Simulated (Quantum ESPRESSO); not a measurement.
# Fe under changes of volume

One of the cells (12.172 Å³/atom); the others are scaled copies at fixed shape and fractional positions:

```
Fe
1.0
     2.41537    0.00000    0.00000
     1.20126    2.35867    0.00000
     0.00726   -0.00016    4.27309
Fe
2
Direct
  0.13700 0.22948 0.25000
  0.86300 0.77052 0.75000
```

This isn't the form of Fe at room conditions, which is bcc.

| Property | Result |
| --- | --- |
| Program | Quantum ESPRESSO 7.5 |
| Functional | LDA |
| Potentials or basis | GBRV 1.5 LDA |
| Cutoff | 762 eV |
| Density cutoff | 6095 eV |
| k mesh | 8 × 8 × 4 |
| Occupations | fermi-dirac, width 0.05 eV |
| Spin | collinear spin, ferromagnetic start |
| Starting moments | [3.0, 3.0] μB |

```csv
volume (Å³/atom),energy over the lowest point (meV/atom),pressure (GPa),moment (μB per cell)
11.442,0.00,-9.3,4.85
11.685,15.85,-12.5,4.93
11.929,?,?,?
12.172,62.63,-18.0,5.08
12.415,91.40,-20.0,5.16
12.659,123.13,-21.9,5.23
12.902,157.73,-23.7,5.29
```

What does the run at 11.929 Å³/atom give?

Energy over the lowest point 37.09 meV/atom; pressure -15.5 GPa; moment 5.00 μB per cell.

Worked out: A Birch-Murnaghan fit of order 3 (a polynomial in V^(-2/3)) to the other rows has no minimum within the range. It gives 37.15 meV/atom at 11.929 Å³/atom, against the run's 37.09, and -dE/dV = -15.4 GPa, against -15.5. A straight line through the other rows of the moment, of slope 0.305 μB per Å³/atom, gives 5.00 μB, against the run's 5.00.

Energies are extrapolated to zero smearing.

Caveats: all runs use coarse meshes.

Run times: 7 timed runs behind this (LDA single point; inputs of 2 atoms) took 34 to 38 s of wall time each (median 35 s), on 2 MPI ranks of Intel Xeon 6975P-C (Granite Rapids). Launch command: `OMP_NUM_THREADS=1 mpirun -n 2 pw.x -nk 2 -in pw.in > pw.out`. The hosts were shared with other jobs, which can slow a run.
